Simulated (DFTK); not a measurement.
Runs of DFTK 0.8.2 on CrB2. It takes space group P6/mmm (No. 191, hexagonal). The conventional cell has a = 2.970 Å, b = 2.970 Å, c = 3.070 Å, α = 90.00°, β = 90.00°, γ = 120.00°. Cr (site symmetry 6/mmm) has 12 B at 2.30 Å as nearest neighbours. B (site symmetry -6m2) has 3 B at 1.71 Å as nearest neighbours. 

| level | potentials or basis | spin | cutoff (eV) | gap on the mesh (eV) | pressure (GPa) | moment (μB) |
| --- | --- | --- | --- | --- | --- | --- |
| PBE | dojo.nc.sr.pbe.v0_5.stringent.upf (PBE) | collinear, ferromagnetic start | 1633 | none | -4.2 | 1.31 |
| PBE | SPMS 1.0 (PBE) | collinear, ferromagnetic start | 1225 | none | -2.1 | (a) |
| PBE | SG15 1.2 (PBE) | collinear, ferromagnetic start | 1225 | none | -1.1 | 1.69 |
| PBE | in-house norm-conserving set (PBE, scalar relativistic) | collinear, ferromagnetic start | 1279 | none | -4.6 | 1.21 |
| PBE | dojo.nc.sr.pbe.v0_4_1.standard.upf (PBE) | collinear, zero start | 1279 | none | -8.8 | 0.00 |
| PBE | dojo.nc.sr.pbe.v0_4_1.standard.upf (PBE) | collinear, ferromagnetic start | 1279 | none | -1.7 | 1.57 |
| PBE | dojo.nc.sr.pbe.v0_5.standard.upf (PBE) | collinear, ferromagnetic start | 1279 | none | -1.7 | 1.57 |
| PBEsol | dojo.nc.sr.pbesol.v0_4_1.standard.upf (PBEsol) | collinear, ferromagnetic start | 1279 | none | -9.6 | (b) |
| PBE | dojo.nc.sr.pbe.v0_4_1.standard.upf (PBE) | off | 1279 | none | -8.8 | - |

Alike in all rows: task single point; cell as given; k mesh 10 × 10 × 9; smearing fermi-dirac 0.05 eV.

Problem. Fill in the values left out.

Solution. (a) 1.51; (b) 1.33.

Caveats: a cell with one magnetic atom can't hold antiferromagnetic order, which such compounds often take (some runs).

A gap of «none» marks a metal or a gap under the smearing width.

Wall-clock times with 3 atoms in the input: PBEsol single point, 4.1 min; PBE single point (8 runs), 3.8 to 7.9 min each. They ran on one thread of AMD EPYC 7R43 (Zen 3) or Intel Xeon 6975P-C (Granite Rapids). Launch command: `julia --threads=1 run.jl`. This isn't a like-for-like benchmark. The hosts were shared with other jobs.
